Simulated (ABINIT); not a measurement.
# HfB (P1) in ABINIT: single point with LDA

Aim: the single point of HfB with LDA.

Everything below comes from runs of ABINIT 10.8.3 (patched build). Logs are shortened: lines on timing, memory, paths and dates and some standing lists are left out, and cuts for length are marked. The log counts tension as positive stress, the text compression.

## Step 1: The cell of the first run

The typed cell holds 4 atoms: a = 3.077 Å, b = 3.283 Å, c = 5.087 Å, α = 88.86°, β = 83.97°, γ = 98.72°.

## Step 2: Single point, LDA (cell stretched)

The input, run.abi:

```
pp_dirpath "./"
pseudos "Hf.upf, B.upf"

acell 3*1.0
rprim
     0.3329223008    -4.4167843876    -3.7676800558
     0.0766704255     4.6996761319    -4.0505718000
     9.6015576070    -0.2562518947    -0.4095927263
ntypat 2
znucl 72 5
natom 4
typat 1 1 2 2
xred
     0.4994654700     0.5020282100     0.9976767400
     0.0043105800     0.9961713500     0.5003614200
     0.4955314000     0.5016257400     0.5023641800
     0.0006925600     0.0001746900     0.9995976500
chkprim 0
chksymtnons 0
tolsym 1.0e-6

ecut 28.0

kptopt 1
ngkpt 7 6 4
nshiftk 1
shiftk 0.0 0.0 0.0

ixc 7

nband 19
occopt 3
tsmear 0.05 eV

nstep 100
tolvrs 1.0e-10

iomode 3
prtwf 0
prteig 0
prtebands 0
prtden 1
prtvha 1
prtvclmb 1
prtpot 1
prtelf 1
```

Potentials or basis: PseudoDojo NC SR LDA v0.4.1 standard.

Launch:

```
abinit run.abi > log 2>&1
```

run.abo:

```text
.Version 10.8.3 of ABINIT
 Symmetries : space group P1 (#  1); Bravais aP (primitive triclinic)
================================================================================
 Values of the parameters that define the memory need of the present run
     intxc =       0    ionmov =       0      iscf =       7    lmnmax =       8
     lnmax =       8     mgfft =      48  mpssoang =       4    mqgrid =    3001
     natom =       4  nloc_mem =       1    nspden =       1   nspinor =       1
    nsppol =       1      nsym =       1    n1xccc =    2501    ntypat =       2
    occopt =       3   xclevel =       1
       mpw =        2434          nfft =       43200          nkpt =          86
================================================================================
================================================================================

--------------------------------------------------------------------------------
------------- Echo of variables that govern the present computation ------------
--------------------------------------------------------------------------------
 -outvars: echo values of preprocessed input variables --------
            acell      1.0000000000E+00  1.0000000000E+00  1.0000000000E+00 Bohr
              amu      1.78490000E+02  1.08110000E+01
          chkprim           0
      chksymtnons           0
             ecut      2.80000000E+01 Hartree
                       outvar_i_n : Printing only first  50 k-points.
              ixc           7
                       outvar_i_n : Printing only first  50 k-points.
         kptrlatt        7    0    0      0    6    0      0    0    4
          kptrlen      3.72290045E+01
            natom           4
            nband          19
            ngfft          30      30      48
             nkpt          86
            nstep         100
             nsym           1
           ntypat           2
                       prtocc : prtvol=0, do not print more k-points.
           occopt           3
        prtebands           0
           prteig           0
           prtelf           1
           prtpot           1
         prtvclmb           1
           prtvha           1
            prtwf           0
            rprim      3.3292230080E-01 -4.4167843876E+00 -3.7676800558E+00
                       7.6670425500E-02  4.6996761319E+00 -4.0505718000E+00
                       9.6015576070E+00 -2.5625189470E-01 -4.0959272630E-01
          spgroup           1
           tolsym      1.00000000E-06
           tolvrs      1.00000000E-10
           tsmear      1.83746611E-03 Hartree
            typat      1  1  2  2
                       outvars : Printing only first  50 k-points.
           xangst      5.1774828469E+00 -5.4144273863E-02 -2.2881456084E+00
                       2.5834754047E+00  2.3995145066E+00 -2.2523099006E+00
                       2.6601272310E+00  2.1215451718E-02 -2.1720817145E+00
                       5.0790102602E+00 -1.3673234972E-01 -2.1841517662E-01
            xcart      9.7840246022E+00 -1.0231784889E-01 -4.3239685360E+00
                       4.8820609679E+00  4.5344252525E+00 -4.2562488627E+00
                       5.0269119267E+00  4.0091393385E-02 -4.1046395635E+00
                       9.5979383825E+00 -2.5838669352E-01 -4.1274486555E-01
             xred      4.9946547000E-01  5.0202821000E-01  9.9767674000E-01
                       4.3105800000E-03  9.9617135000E-01  5.0036142000E-01
                       4.9553140000E-01  5.0162574000E-01  5.0236418000E-01
                       6.9256000000E-04  1.7469000000E-04  9.9959765000E-01
            znucl       72.00000    5.00000

================================================================================

 chkinp: Checking input parameters for consistency.

================================================================================
== DATASET  1 ==================================================================

--- !DatasetInfo
iteration_state: {dtset: 1, }
dimensions: {natom: 4, nkpt: 86, mband: 19, nsppol: 1, nspinor: 1, nspden: 1, mpw: 2434, }
cutoff_energies: {ecut:  28.0, pawecutdg:  -1.0, }
electrons: {nelect:   3.00000000E+01, charge:   0.00000000E+00, occopt:   3.00000000E+00, tsmear:   1.83746611E-03, }
meta: {optdriver: 0, ionmov: 0, optcell: 0, iscf: 7, paral_kgb: 0, }
...

 Exchange-correlation functional for the present dataset will be:
  LDA: Perdew-Wang 92 LSD fit to Ceperley-Alder data - ixc=7
  J.P.Perdew and Y.Wang, PRB 45, 13244 (1992)

 Real(R)+Recip(G) space primitive vectors, cartesian coordinates (Bohr,Bohr^-1):
[... 67 lines left out ...]
- [  0.3329223,  -4.4167844,  -3.7676801, ]
- [  0.0766704,   4.6996761,  -4.0505718, ]
- [  9.6015576,  -0.2562519,  -0.4095927, ]
lattice_lengths: [   5.81500,    6.20483,    9.61371, ]
lattice_angles: [ 88.856,  83.971,  98.721, ] # degrees, (23, 13, 12)
lattice_volume:   3.4073918E+02
convergence: {deltae:  8.384E-13, res2:  2.678E-12, residm:  8.378E-04, diffor: null, }
etotal    :  -1.18803478E+02
entropy   :   0.00000000E+00
fermie    :   3.82227888E-01
cartesian_stress_tensor: # hartree/bohr^3
- [  4.61531398E-04,  -8.92353320E-05,  -1.28608211E-04, ]
- [ -8.92353320E-05,  -1.05322962E-04,  -1.40038036E-04, ]
- [ -1.28608211E-04,  -1.40038036E-04,  -2.29541107E-03, ]
pressure_GPa:   1.9018E+01
xred      :
- [  4.9947E-01,   5.0203E-01,   9.9768E-01, Hf]
- [  4.3106E-03,   9.9617E-01,   5.0036E-01, Hf]
- [  4.9553E-01,   5.0163E-01,   5.0236E-01,  B]
- [  6.9256E-04,   1.7469E-04,   9.9960E-01,  B]
cartesian_forces: # hartree/bohr
- [  2.18964621E-03,  -1.41796508E-03,   8.04393077E-04, ]
- [ -2.16495928E-03,   4.19582683E-03,   1.89430630E-03, ]
- [ -3.49275942E-05,  -3.43599865E-03,  -2.65438106E-03, ]
- [  1.02406708E-05,   6.58136900E-04,  -4.43183176E-05, ]
force_length_stats: {min:   6.59706877E-04, max:   5.08727902E-03, mean:   3.20471785E-03, }
...

 Integrated electronic density in atomic spheres:
 ------------------------------------------------
 Atom  Sphere_radius  Integrated_density
    1        2.00000          8.57770529
    2        2.00000          8.57610640
    3        2.00000          2.66136147
    4        2.00000          2.65967126
================================================================================

 ----iterations are completed or convergence reached----

 Mean square residual over all n,k,spin=   30.457E-07; max=  83.783E-05
 reduced coordinates (array xred) for    4 atoms
       0.499465470000      0.502028210000      0.997676740000
       0.004310580000      0.996171350000      0.500361420000
       0.495531400000      0.501625740000      0.502364180000
       0.000692560000      0.000174690000      0.999597650000
 rms dE/dt=  1.4685E-02; max dE/dt=  2.6390E-02; dE/dt below (all hartree)
    1      -0.003961128849      0.009754354553     -0.021057908517
    2       0.026389969184     -0.011880008072      0.022638052323
    3      -0.025165292101      0.005399004807     -0.001632348654
    4       0.002736465671     -0.003273322856      0.000052158353

 cartesian coordinates (angstrom) at end:
    1      5.17748284688089    -0.05414427386285    -2.28814560836736
    2      2.58347540471870     2.39951450655003    -2.25230990055842
    3      2.66012723102016     0.02121545171813    -2.17208171449218
    4      5.07901026023623    -0.13673234971975    -0.21841517662010

 cartesian forces (hartree/bohr) at end:
    1      0.00218964620835    -0.00141796507921     0.00080439307682
    2     -0.00216495928499     0.00419582682791     0.00189430629703
    3     -0.00003492759415    -0.00343599864853    -0.00265438105620
    4      0.00001024067079     0.00065813689984    -0.00004431831765
 frms,max,avg= 2.0940569E-03 4.1958268E-03   1.262E-09 -3.192E-10  1.408E-09 h/b

 cartesian forces (eV/Angstrom) at end:
    1      0.11259613515160    -0.07291469603189     0.04136355510172
    2     -0.11132668251164     0.21575809040993     0.09740914629256
    3     -0.00179604910447    -0.17668615447306    -0.13649376187232
    4      0.00052659646451     0.03384276009502    -0.00227893952196
 frms,max,avg= 1.0768073E-01 2.1575809E-01   6.490E-08 -1.641E-08  7.242E-08 e/A
 length scales=  1.000000000000  1.000000000000  1.000000000000 bohr
              =  0.529177210544  0.529177210544  0.529177210544 angstroms
 Fermi (or HOMO) energy (hartree) =   0.38223   Average Vxc (hartree)=  -0.46983
 Eigenvalues (hartree) for nkpt=  86  k points:
 kpt#   1, nband= 19, wtk=  0.00595, kpt=  0.0000  0.0000  0.0000 (reduced coord)
  -1.82911   -1.82739   -0.69603   -0.68677   -0.68011   -0.67161   -0.67114   -0.66835
   0.02815    0.12118    0.30747    0.34198    0.40713    0.43080    0.46601    0.47941
   0.49761    0.50510    0.51115
      occupation numbers for kpt#   1
   2.00000    2.00000    2.00000    2.00000    2.00000    2.00000    2.00000    2.00000
   2.00000    2.00000    2.00000    2.00000    0.00000    0.00000    0.00000    0.00000
   0.00000    0.00000    0.00000
 prteigrs : prtvol=0 or 1, do not print more k-points.

--- !EnergyTerms
iteration_state     : {dtset: 1, }
comment             : Components of total free energy in Hartree
kinetic             :  3.35882059299550E+01
hartree             :  1.39356551542388E+01
xc                  : -3.09476727384782E+01
Ewald energy        : -8.80670995134542E+01
psp_core            :  4.42545366714209E+00
local_psp           : -5.70148139131818E+01
non_local_psp       :  5.27770733913948E+00
internal            : -1.18802564074639E+02
'-kT*entropy'       : -9.13703888572528E-04
total_energy        : -1.18803477778527E+02
total_energy_eV     : -3.23280732119733E+03
band_energy         : -1.17474809334044E+01
...

 Cartesian components of stress tensor (hartree/bohr^3)
  sigma(1 1)=  4.61531398E-04  sigma(3 2)= -1.40038036E-04
  sigma(2 2)= -1.05322962E-04  sigma(3 1)= -1.28608211E-04
  sigma(3 3)= -2.29541107E-03  sigma(2 1)= -8.92353320E-05

-Cartesian components of stress tensor (GPa)         [Pressure=  1.9018E+01 GPa]
- sigma(1 1)=  1.35787225E+01  sigma(3 2)= -4.12006126E+00
- sigma(2 2)= -3.09870853E+00  sigma(3 1)= -3.78378420E+00
- sigma(3 3)= -6.75333253E+01  sigma(2 1)= -2.62539411E+00

== END DATASET(S) ==============================================================
================================================================================

 -outvars: echo values of variables after computation  --------
            acell      1.0000000000E+00  1.0000000000E+00  1.0000000000E+00 Bohr
           etotal     -1.1880347778E+02
            fcart      2.1896462084E-03 -1.4179650792E-03  8.0439307682E-04
                      -2.1649592850E-03  4.1958268279E-03  1.8943062970E-03
                      -3.4927594152E-05 -3.4359986485E-03 -2.6543810562E-03
                       1.0240670786E-05  6.5813689984E-04 -4.4318317646E-05
            rprim      3.3292230080E-01 -4.4167843876E+00 -3.7676800558E+00
                       7.6670425500E-02  4.6996761319E+00 -4.0505718000E+00
                       9.6015576070E+00 -2.5625189470E-01 -4.0959272630E-01
           strten      4.6153139792E-04 -1.0532296227E-04 -2.2954110722E-03
                      -1.4003803600E-04 -1.2860821081E-04 -8.9235332038E-05
           xangst      5.1774828469E+00 -5.4144273863E-02 -2.2881456084E+00
                       2.5834754047E+00  2.3995145066E+00 -2.2523099006E+00
                       2.6601272310E+00  2.1215451718E-02 -2.1720817145E+00
                       5.0790102602E+00 -1.3673234972E-01 -2.1841517662E-01
             xred      4.9946547000E-01  5.0202821000E-01  9.9767674000E-01
                       4.3105800000E-03  9.9617135000E-01  5.0036142000E-01
                       4.9553140000E-01  5.0162574000E-01  5.0236418000E-01
                       6.9256000000E-04  1.7469000000E-04  9.9959765000E-01
 Calculation completed.
```

It took 2.5 min on 1 thread of Arm Neoverse V1, shared host; peak memory 0.12 GiB.

Results:

- Free energy: -3232.8073 eV
- Largest force: 0.262 eV/Å
- Band gap on the k mesh: none (metal or under the smearing width)
- Valence electrons inside the program's atomic spheres: Hf 8.58; B 2.66

Forces on the atoms (eV/Å):
```
Hf   0.113 -0.073  0.041
Hf  -0.111  0.216  0.097
B   -0.002 -0.177 -0.136
B    0.001  0.034 -0.002
```

Caveat: the cutoff is too short for stress, so the log's stress isn't used.
